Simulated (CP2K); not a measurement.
Runs of CP2K 2026.2 on Ti. The structure is cubic, space group Im-3m (No. 229). The conventional cell has a = 3.282 Å, b = 3.282 Å, c = 3.282 Å, α = 90.00°, β = 90.00°, γ = 90.00°. Around Ti (site symmetry m-3m) lie 8 Ti at 2.84 Å. This isn't the form of Ti at room conditions, which is hcp.

```tsv
potentials or basis	quickstep method	MIXING ALPHA	basis sets	potentials	ADDED_MOS	gap on the mesh (eV)	pressure (GPa)
GTH_POTENTIALS Ti GTH-PBE-q12; SZV-MOLOPT-SR-GTH basis	GPW	0.4	Ti SZV-MOLOPT-SR-GTH-q12	Ti GTH-PBE-q12 of GTH_POTENTIALS	[4]	none	-12.0
POTENTIAL_UZH Ti GTH-PBE-q12; ccGRB-D basis	GPW	0.4	Ti ccGRB-D-q12	Ti GTH-PBE-q12 of POTENTIAL_UZH	[11]	none	-3.7
POTENTIAL_UZH Ti GTH-PBE-q12; DZVP-MOLOPT-PBE-GTH basis	GPW	0.4	Ti DZVP-MOLOPT-PBE-GTH-q12	Ti GTH-PBE-q12 of POTENTIAL_UZH	[11]	none	-2.6
GTH_POTENTIALS Ti GTH-PBE-q12; DZVP-MOLOPT-SR-GTH basis	GPW	0.4	Ti DZVP-MOLOPT-SR-GTH-q12	Ti GTH-PBE-q12 of GTH_POTENTIALS	[11]	none	(b)
POTENTIAL_UZH Ti GTH-PBE-q12; TZV2P-MOLOPT-PBE-GTH basis	GPW	0.4	Ti TZV2P-MOLOPT-PBE-GTH-q12	Ti GTH-PBE-q12 of POTENTIAL_UZH	[11]	none	-2.4
POTENTIAL_UZH Ti GTH-PBE-q12; TZVP-MOLOPT-PBE-GTH basis	GPW	0.4	Ti TZVP-MOLOPT-PBE-GTH-q12	Ti GTH-PBE-q12 of POTENTIAL_UZH	[11]	none	-2.5
all electrons (GAPW); pob-DZVP-rev2 basis	GAPW	0.2	Ti pob-DZVP-rev2	Ti ALL	[11]	none	(a)
all electrons (GAPW); pob-TZVP-rev2 basis	GAPW	0.2	Ti pob-TZVP-rev2	Ti ALL	[11]	none	-46.9
GTH_POTENTIALS Ti GTH-PBE-q12; TZVP-MOLOPT-SR-GTH basis	GPW	0.4	Ti TZVP-MOLOPT-SR-GTH-q12	Ti GTH-PBE-q12 of GTH_POTENTIALS	[11]	none	(c)
```

Alike in all rows: task atomic charges; level PBE; no spin polarisation; cell as given; k mesh 11 × 11 × 11; smearing fermi-dirac 0.05 eV.

Q: Fill in the values left out.

A: (a) -10.6; (b) -1.9; (c) -2.3.

Caveats: the basis of atomic orbitals isn't converged, which shifts pressures, moduli and gaps; all-electron without relativistic terms, which shifts volumes and levels from the 3d row on (some runs); a minimal basis gives rough bond lengths, pressures and levels (some runs); the pressure on the cell as given is tens of GPa (some runs).

A gap of «none» marks a metal or a gap under the smearing width.

The runs don't all hold the same shells in valence.

Cost: 9 timed runs behind this took 31 s to 2.1 min of wall time each (median 78 s), on one thread of Intel Xeon Platinum 8488C (Sapphire Rapids). Launch command: `OMP_NUM_THREADS=1 cp2k.psmp -i ti_charges.inp -o ti_charges.out`. The hosts were shared with other jobs.
